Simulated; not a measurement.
**Two runs on SnO**

The cell is COD entry 9008956, as deposited and not checked against the literature; nothing was relaxed. The listed cell was then made from it by scaling, straining or moving an atom.

First run: DFT, PBE, PAW with the program's default frozen-core files, scalar-relativistic.

Command: `dft run input.yaml --threads 1 --pin off --max-ram 4096MiB --backend cpu --events-out ev --progress --plain --runs-dir out` The run took 7.7 s on 1 thread of Intel(R) Xeon(R) Processor @ 2.70GHz, on a shared host, peak memory 0.44 GiB.

```yaml
crystal:
  lattice:
    - [3.7506153226, 0.0, 0.0]
    - [0.0, 3.7506153226, 0.0]
    - [0.0, 0.0, 4.7706406366]
  atoms:
    - { symbol: Sn, position: [0.0, 0.5, 0.2385] }
    - { symbol: Sn, position: [0.5, 0.0, 0.7615] }
    - { symbol: O, position: [0.0, 0.0, 0.0] }
    - { symbol: O, position: [0.5, 0.5, 0.0] }
kpoints:
  mp_grid: { grid: [8, 8, 6] }
scf:
  occupations: { method: fermi_dirac, width: 0.01 }
hamiltonian:
  xc: pbe
  pseudopotentials: { kind: paw }
output:
  forces: true
  stress: true
  eigenvalues: true
  efg: { contact_densities: true }
  write_density: true
  write_potential: true
  elf: true
  volumetric_format: npy
```

Result: converged; pressure 8.73 GPa; largest force 0.976 eV/Å; no gap on the k mesh; 7 SCF iterations.

No spin–orbit coupling, which matters for the heavy atoms here.

The input is then changed:

```diff
@@ -14,5 +14,5 @@
   occupations: { method: fermi_dirac, width: 0.01 }
 hamiltonian:
-  xc: pbe
+  xc: r2scan
   pseudopotentials: { kind: paw }
 output:
@@ -21,7 +21,5 @@
   eigenvalues: true
   efg: { contact_densities: true }
-  write_density: true
-  write_potential: true
-  elf: true
-  volumetric_format: npy
+basis:
+  ecutwfc: "14.7 Ry"
```

Predict the outcome of the changed run.

It converged; pressure 14.04 GPa; largest force 1.445 eV/Å; a gap of under 0.03 eV on the k mesh; 8 SCF iterations.

The results part of its log:

```
SCF 1 converged in 8 iterations: F = -13192.300165 eV  dr2 = 3.20e-9
  greatest PAW one-centre occupation: 1.032 electrons in one spin orbital (limit 2), on the Sn atom at site 1 (counted from 0), in its partial waves of l = 2
SCF converged after 8 iterations
Free energy (F): -13192.300165 eV
Harris-Foulkes:  -13192.300165 eV  (|F-HF|=2.73e-10)
Internal energy: -13192.300084 eV  (E = F + TS)
E sigma→0 (E₀):  -13192.300124 eV
Entropy (-TS):   -0.000080 eV (-0.020 meV/atom)
Fermi energy:    10.799323 eV
--- Per-component energies (eV) ---
  E_band       = -211.974924
  E_kinetic    = 796.768103
  E_local      = -2567.953750  (includes V_loc(G=0)·N_el)
  E_nonlocal   = -19.023458
  E_hartree    = 1390.330851
  E_xc         = -914.892535
  E_vxc        = -444.927440  (∫ρ·V_xc dr)
  E_paw        = -8616.492803  (= ΣΔE_a)
  E_vpaw       = -785.608361  (= ΣTr[D̂ρ^β])
  E_aug_tail   = 0.035914  (compensation charges beyond the density's cutoff)
  E_vtau       = 28.072356  (kinetic-family band-sum trace: ∫τ·v_τ [+ j·A + Jᵃ·Aᵃ] dr)
  E_ewald      = -3262.479164
  E_core_change = 1.406758  (= ΣΔE_core)
  E_smearing   = -0.000080  (= −TS)
  E_closure    = 0.000000  (closes the sum)
  Σ components = -13192.300165   (vs F -13192.300165, Δ=0.00e0)
--- Forces (eV/Å), atoms counted from 1 ---
  atom   1  Sn     0.00000000     0.00000000     1.44484807
  atom   2  Sn     0.00000000     0.00000000    -1.44484807
  atom   3  O      0.00000000     0.00000000    -0.00000000
  atom   4  O      0.00000000     0.00000000    -0.00000000
  max |Σ_I F_I| component: 1.11e-16 eV/Å
--- Stress (GPa, compression-positive) ---
       15.825199       0.000000       0.000000
        0.000000      15.825199       0.000000
        0.000000       0.000000      10.455689
  P = ⅓ Tr σ = 14.0354 GPa (140.354 kbar)
--- PAW observables at the nuclei: V_zz in 10²¹ V/m², potentials from the cell's mean, atoms counted from 1 ---
  atom   1  Sn V_zz =   -20.545774   η = 0.0000   by run symmetry: allowed
            electrostatic potential = -8168.753476 V   contact ρ = 1235657.849862 e/Å³
  atom   2  Sn V_zz =   -20.545774   η = 0.0000   by run symmetry: allowed
            electrostatic potential = -8168.753476 V   contact ρ = 1235657.849862 e/Å³
  atom   3  O  V_zz =    +0.442888   η = 0.0000   by run symmetry: allowed
            electrostatic potential = -618.983311 V   contact ρ = 2156.902707 e/Å³
  atom   4  O  V_zz =    +0.442888   η = 0.0000   by run symmetry: allowed
            electrostatic potential = -618.983311 V   contact ρ = 2156.902707 e/Å³
--- Band table (eV; the first three rows and the last of 60) ---
  k-point 0: bands = ["-13.2280", "-12.9523", "-12.7615", "-12.7574", "-12.7456", "-12.7367", "-12.7367", "-12.6754", "-12.5274", "-12.5274", "-12.1756", "-9.6098", "2.3623", "3.3585", "3.4790", "3.4790", "6.7607", "7.1863", "7.1863", "10.7923", "13.2149", "15.6092", "15.9368", "15.9368"]
  k-point 1: bands = ["-13.2913", "-12.8138", "-12.7928", "-12.6529", "-12.6420", "-12.6420", "-12.6030", "-12.5564", "-12.4425", "-12.4425", "-12.1643", "-9.5951", "1.6657", "3.6016", "3.6016", "4.4158", "6.7890", "7.3854", "7.3854", "10.4645", "12.8321", "15.1389", "15.1389", "15.7403"]
  k-point 2: bands = ["-13.3500", "-12.8260", "-12.8084", "-12.7821", "-12.7821", "-12.6696", "-12.6386", "-12.6386", "-12.6292", "-12.5733", "-12.1625", "-9.6298", "1.0153", "3.5814", "3.5814", "6.0454", "6.4375", "7.2608", "7.2608", "9.3937", "12.7021", "14.2758", "14.2758", "15.0334"]
  k-point 59: bands = ["-13.1892", "-13.1892", "-12.8124", "-12.8124", "-12.6691", "-12.6691", "-12.6265", "-12.6265", "-12.4142", "-12.4142", "-10.3605", "-10.3605", "0.9341", "0.9341", "4.6049", "4.6049", "7.6974", "7.6974", "7.9454", "7.9454", "13.5055", "13.5055", "15.2699", "15.2699"]
```
